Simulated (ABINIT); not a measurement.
Crystal: LiO.

```
O Li
1.0
     2.67161    0.00000    0.00000
     0.00000    2.67161    0.00000
     0.00000    0.00000    2.13188
O Li
1 1
Direct
  0.50000 0.50000 0.50000
  0.00000 0.00000 0.00000
```

The cell comes from a database or a generator and needn't be the stable form of this composition.

| Property | Result |
| --- | --- |
| Program | ABINIT 10.8.3 (patched build) |
| Task | single point |
| Functional | PBE |
| Potentials or basis | JTH PAW PBE v2.0 |
| Cutoff | 626 eV |
| k mesh | 10 × 10 × 12 |
| Occupations | fermi-dirac, width 0.05 eV |
| Spin | no spin polarisation |

On this cell: pressure -1.8 GPa; largest force under 0.003 eV/Å; band gap on the k mesh none (metal or under the smearing width).

The same run follows on a disturbed copy (atoms moved at random, drawn with an rms of 0.05 Å):

```
O Li
1.0
     2.67161    0.00000    0.00000
     0.00000    2.67161    0.00000
     0.00000    0.00000    2.13188
O Li
1 1
Cartesian
  1.3427 1.3011 1.0536
  0.0386 0.0438 -0.0383
```

Problem. What does the disturbed cell give?

Solution. The energy (extrapolated to zero smearing) moves by +2.7 meV/atom; pressure -1.5 GPa; largest force 0.130 eV/Å; band gap on the k mesh none (metal or under the smearing width).

Forces on the atoms (eV/Å):
```
O    0.053  0.115 -0.027
Li  -0.053 -0.115  0.027
```

Stress tensor (GPa, compression positive):
```
 0.52  0.31 -0.06
 0.31  0.37 -0.14
-0.06 -0.14 -5.30
```

Caveats: an odd number of electrons without spin polarisation forces a metal; a magnetic or distorted state may lie lower.

Time and hardware: of two timed runs behind this (PBE single point; inputs of 2 atoms), the shorter took 12 s of wall time and the longer 45 s, on one thread of Intel Xeon Platinum 8488C (Sapphire Rapids). Launch command: `abinit run.abi > log 2>&1`. The hosts were shared with other jobs, which can slow a run.
